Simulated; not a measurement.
A plane-wave DFT run (scalar-relativistic PAW potentials unless the input names others): input and command.

```yaml
crystal:
  lattice:
    - [1.5312540583, -2.254713619, 0.0]
    - [1.6093052538, 2.3073488645, 0.0]
    - [0.0, 0.0, 4.3103715248]
  atoms:
    - { symbol: Zn, position: [0.5, 0.5, 0.5000197676] }
    - { symbol: Ag, position: [0.0, 0.0, -1.97676e-05] }
basis:
  ecutwfc: 420
kpoints:
  mp_grid: { grid: [14, 14, 8] }
hamiltonian:
  xc: pbe
  pseudopotentials: { kind: nc }
scf:
  occupations: { method: gaussian, width: 0.1 }
  max_iter: 80
output:
  forces: true
  eigenvalues: true
  stress: true
magnetization:
  spin_polarized: true
  spin_orbit: true
```

```bash
dft run input.yaml --threads 1 --pin off --max-ram 1331MiB --backend cpu --events-out ev --progress --plain --runs-dir out
```

Q: Will this input run?

A: The program refuses it, because of spin-orbit coupling on scalar files and without noncollinear: true (magnetization: not typed → {"spin_polarized": true, "spin_orbit": true}; hamiltonian.pseudopotentials: not typed → {"kind": "nc"}). Without those keys it is accepted.

Abridged log:
```
Error: 2 input errors — fix all and re-run
  1. inconsistent input (magnetization.spin_orbit, magnetization.noncollinear): true requires noncollinear: true — spin–orbit coupling acts on 2-spinor wavefunctions; set both flags
  2. inconsistent input (magnetization.spin_orbit, hamiltonian.pseudopotentials.kind): true requires a fully-relativistic hamiltonian.pseudopotentials.kind (nc_fr or paw_fr), or kind: all_electron without datasets and paw, which then solves Dirac's equation on LAPW. paw_fr resolves this project's PAW files (source: dft) by j as it reads them
```